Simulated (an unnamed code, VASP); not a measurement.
One calculation of TePt, two programs

```xyz
4
Lattice="7.0431 0.0000 0.0000 5.9280 3.8030 0.0000 5.9280 1.7381 3.3826" Properties=species:S:1:pos:R:3 pbc="T T T"
Pt    2.4506    0.7185    0.4386
Pt   16.4486    4.8226    2.9440
Te    7.5975    2.2275    1.3598
Te   11.3017    3.3136    2.0228
```

Alike in both runs: task single point; functional PBE; k mesh 8 × 8 × 8; occupations gaussian, width 0.1 eV; no spin polarisation.

```csv
,VASP,unnamed code
version,VASP 6.6.1,unnamed code
potentials or method,"VASP PAW PBE potentials, release 64 (Pt, Te)",unnamed-code PAW
plane-wave cutoff (eV),500,420
valence electrons in the cell,32,68
```

VASP gave:

| Property | Result |
| --- | --- |
| gap on the k mesh at the Fermi level (eV) | none |
| pressure (GPa) | 4.7 |
| largest component of the traceless stress (GPa) | 0.64 |
| rms of the force components (eV/Å) | 0.153 |

Task: What did the unnamed code give for the same quantities?

Result: gap on the k mesh at the Fermi level (eV): none; pressure (GPa): 5.0; largest component of the traceless stress (GPa): 0.82; rms of the force components (eV/Å): 0.163.

A gap of «none» marks a metal or a gap that the smearing closes. The two sets of potentials don't hold the same shells in valence.

The runs have no spin-orbit coupling, so splittings on Pt, Te are missing.

Time and hardware:

- unnamed code: 4.4 s of wall time on 2 threads of an Intel Xeon 6975P-C (Granite Rapids), started by `dft run input.yaml --threads 2 --pin off --max-ram 5632MiB --backend cpu --events-out ev --progress --plain --runs-dir out`.

Each time is that of a single run on a host shared with other jobs, which can slow it. A run may also have computed things that aren't shown. The unnamed code was a development build.
